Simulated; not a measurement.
BaO (P6_3/mmc) from a database of computed structures at its r2SCAN geometry, run in a PAW code at 4 levels of theory. Calculated for a static, non-magnetic cell.

The r2SCAN input:
```yaml
crystal:
  lattice:
    - [3.7867567961, 0.0, 0.0]
    - [-1.893378398, 3.2794275834, 0.0]
    - [0.0, 0.0, 6.6167311945]
  atoms:
    - { symbol: Ba, position: [0.3333333333, 0.6666666667, 0.25] }
    - { symbol: Ba, position: [0.6666666667, 0.3333333333, 0.75] }
    - { symbol: O, position: [0.0, 0.0, 0.5] }
    - { symbol: O, position: [0.0, 0.0, 0.0] }
kpoints:
  mp_grid: { grid: [12, 12, 4] }
  band_path:
    path:
      - [0.0, 0.0, 0.0]
      - [0.5, 0.0, 0.0]
      - [0.3333333333, 0.3333333333, 0.0]
      - [0.0, 0.0, 0.5]
      - [0.5, 0.0, 0.5]
      - [0.3333333333, 0.3333333333, 0.5]
      - [0.0, 0.5, 0.0]
    npoints: 1
hamiltonian:
  xc: r2scan
scf:
  occupations: { method: fixed }
  n_extra_bands: 5
output:
  forces: true
  stress: true
  eigenvalues: true
```

Main results, then, where recorded, the levels near the gap in eV from the Fermi energy (columns number the bands from 0), one row a point of the path (Γ, M, K, A, L, H, M):
```
Crystal: 4 atoms, lattice volume = 82.169 Å³
Symmetry: 24 space group operations
Space group: P63/mmc (ITA 194)
```
```
Basis set: ecut = 500 eV, 2029 PW (Γ)
k-points: 57 of 576
SCF converged after 7 iterations
Free energy (F): -13071.863696 eV
Fermi energy:    8.765823 eV
--- Stress (GPa, compression-positive) ---
        0.002749       0.000000       0.000000
        0.000000       0.002749       0.000000
        0.000000       0.000000      -0.000390
  P = ⅓ Tr σ = 0.0017 GPa (0.017 kbar)
```
```tsv
band_12	band_13	band_14	band_15	band_16	band_17	band_18
-0.973	-0.915	-0.915	0.000	3.870	4.203	4.676
-1.127	-0.610	-0.247	-0.028	2.897	5.320	5.513
-0.831	-0.777	-0.777	-0.716	4.634	4.634	6.750
-0.971	-0.971	-0.971	-0.971	4.474	4.474	6.246
-1.035	-1.035	-0.841	-0.841	4.186	4.186	6.008
-0.836	-0.836	-0.039	-0.039	5.131	5.131	5.895
-1.127	-0.610	-0.247	-0.028	2.897	5.320	5.513
```

With r2SCAN the valence top lies at Γ and the conduction bottom at M, 2.90 eV higher; the smallest vertical gap, at M, is 2.92 eV.

Question: In the first input these blocks are replaced (the band path and keys that only write files left aside):
```yaml
kpoints:
  mp_grid: { grid: [6, 6, 4] }
hamiltonian:
  xc: hse06
```
What comes out?

Answer:
```
Basis set: ecut = 420 eV, 1607 PW (Γ)
k-points: 21 of 144
Exchange kernel: α = 0.2500, screened, ω = 0.2079 Å⁻¹, Wigner–Seitz truncation, v(0) = 1046.5922 eV·Å³, q-mesh 6×6×4
hybrid outer 1: dexx = +1.309e-2 eV, tail = 2.85e-5 eV
hybrid outer 2: dexx = +3.196e-7 eV, tail = 6.55e-9 eV, Δε = 1.38e-3 eV
hybrid SCF converged: 2 outer / 10 inner (+3 warm-up)
Free energy (F): -13048.132078 eV
Fermi energy:    8.068445 eV
--- Stress (GPa, compression-positive) ---
       -0.334646       0.000000       0.000000
        0.000000      -0.334646       0.000000
        0.000000       0.000000      -0.657489
  P = ⅓ Tr σ = -0.4423 GPa (-4.423 kbar)
```
```tsv
band_12	band_13	band_14	band_15	band_16	band_17	band_18
-1.035	-0.990	-0.990	0.000	4.634	5.233	5.597
-1.209	-0.658	-0.275	-0.038	3.806	6.254	6.520
-0.895	-0.859	-0.859	-0.775	5.619	5.619	7.705
-1.038	-1.038	-1.038	-1.038	5.443	5.443	7.116
-1.104	-1.104	-0.907	-0.907	5.126	5.126	6.995
-0.899	-0.899	-0.054	-0.054	6.131	6.131	6.917
-1.209	-0.658	-0.275	-0.038	3.806	6.254	6.520
```
With HSE06 the valence top lies at Γ and the conduction bottom at M, 3.81 eV higher; the smallest vertical gap, at M, is 3.84 eV. The mean pressure at these positions is -0.4 GPa, compression counted positive. (The program warns that its thresholds are loose for a hybrid's stress.)

HSE06+SOC. Against the first input these blocks differ (the band path and keys that only write files left aside):
```yaml
kpoints:
  mp_grid: { grid: [6, 6, 2] }
hamiltonian:
  xc: hse06
scf:
  occupations: { method: fixed }
  n_extra_bands: 10
magnetization:
  noncollinear: true
  spin_orbit: true
output:
  eigenvalues: true
```

```
Basis set: ecut = 420 eV, 1607 PW (Γ)
k-points: 14 of 72
Exchange kernel: α = 0.2500, screened, ω = 0.2079 Å⁻¹, Wigner–Seitz truncation, v(0) = 1032.4366 eV·Å³, q-mesh 6×6×2
hybrid outer 1: dexx = +1.366e-2 eV, tail = 2.28e-5 eV
hybrid outer 2: dexx = +2.484e-7 eV, tail = 8.69e-8 eV, Δε = 2.45e-3 eV
hybrid SCF converged: 2 outer / 10 inner (+5 warm-up)
Free energy (F): -13044.891832 eV
Fermi energy:    8.070822 eV
```
```tsv
band_24	band_25	band_26	band_27	band_28	band_29	band_30	band_31	band_32	band_33	band_34	band_35	band_36	band_37
-1.012	-1.012	-1.004	-1.004	-0.974	-0.974	0.000	0.000	4.631	4.631	5.231	5.231	5.597	5.597
-1.222	-1.222	-0.682	-0.682	-0.284	-0.284	-0.005	-0.005	3.803	3.803	6.252	6.252	6.517	6.517
-0.867	-0.867	-0.865	-0.865	-0.825	-0.825	-0.772	-0.772	5.553	5.553	5.675	5.675	7.705	7.705
-1.059	-1.059	-1.059	-1.059	-1.016	-1.016	-1.016	-1.016	5.440	5.440	5.440	5.440	7.107	7.107
-1.074	-1.074	-1.074	-1.074	-0.893	-0.893	-0.893	-0.893	5.122	5.122	5.122	5.122	6.994	6.994
-0.963	-0.963	-0.844	-0.844	-0.088	-0.088	-0.021	-0.021	6.047	6.047	6.202	6.202	6.916	6.916
-1.222	-1.222	-0.682	-0.682	-0.284	-0.284	-0.005	-0.005	3.803	3.803	6.252	6.252	6.517	6.517
```

With HSE06+SOC the valence top lies at Γ and the conduction bottom at M, 3.80 eV higher; the smallest vertical gap, at M, is 3.81 eV. Least and direct gap differ so little that the kind isn't settled.

Question: In the first input these blocks are replaced (the band path and keys that only write files left aside):
```yaml
kpoints:
  mp_grid: { grid: [6, 6, 4] }
hamiltonian:
  xc: hf
```
What comes out?

Answer:
```
Basis set: ecut = 420 eV, 1607 PW (Γ)
k-points: 21 of 144
hybrid outer 1: dexx = +8.704e-1 eV, tail = 4.34e-3 eV
hybrid outer 2: dexx = +3.372e-4 eV, tail = 1.87e-5 eV, Δε = 4.33e-2 eV
hybrid outer 3: dexx = +2.573e-6 eV, tail = 1.68e-7 eV, Δε = 3.61e-3 eV, ΔF = 6.94e-18 eV/Å
hybrid outer 4: dexx = +1.595e-8 eV, tail = 4.98e-9 eV, Δε = 2.51e-4 eV, ΔF = 6.94e-18 eV/Å
hybrid SCF converged: 4 outer / 20 inner (+4 warm-up)
Free energy (F): -12887.974728 eV
Fermi energy:    4.636312 eV
--- Stress (GPa, compression-positive) ---
        4.705824       0.000000       0.000000
        0.000000       4.705824       0.000000
        0.000000       0.000000       4.889399
  P = ⅓ Tr σ = 4.7670 GPa (47.670 kbar)
```
```tsv
band_12	band_13	band_14	band_15	band_16	band_17	band_18
-1.222	-1.169	-1.169	-0.027	12.247	12.800	13.433
-1.401	-0.681	-0.304	-0.012	11.319	14.108	14.285
-0.996	-0.978	-0.960	-0.960	13.318	13.318	15.924
-1.215	-1.215	-1.215	-1.215	13.031	13.031	15.041
-1.134	-1.134	-1.049	-1.049	12.700	12.700	14.971
-1.035	-1.035	0.000	0.000	13.878	13.878	14.878
-1.401	-0.681	-0.304	-0.012	11.319	14.108	14.285
```
With Hartree-Fock the valence top lies at H and the conduction bottom at M, 11.32 eV higher; the smallest vertical gap, at M, is 11.33 eV. Least and direct gap differ so little that the kind isn't settled. At this geometry Hartree-Fock finds +4.8 GPa, compression counted positive: its own equilibrium volume is larger. The stress of a hybrid is loosely converged here.

The hybrids run on coarser meshes, which limits their stresses and small splittings of levels.

Totals of different functionals, or with and without spin-orbit coupling, can't be compared.

Only the levels marked +SOC include spin-orbit coupling.

The meshes of the hybrids are coarse, so their gaps aren't converged to the digits shown.

Run times: 7 timed runs behind this (inputs of 4 atoms) took 4.1 s to 4.9 min of wall time each (median 29 s), on 2 threads of Arm Neoverse V2. Among them: r2SCAN single point, 6.6 s; r2SCAN relaxation, 29 s; HSE06 single point, 1.7 min. Launch command: `dft run input.yaml --threads 2 --pin off --max-ram 2211MiB --backend cpu --events-out ev --progress --plain --runs-dir out`. Each time covers all that its run computed. The hosts were shared, and the program was a development build.
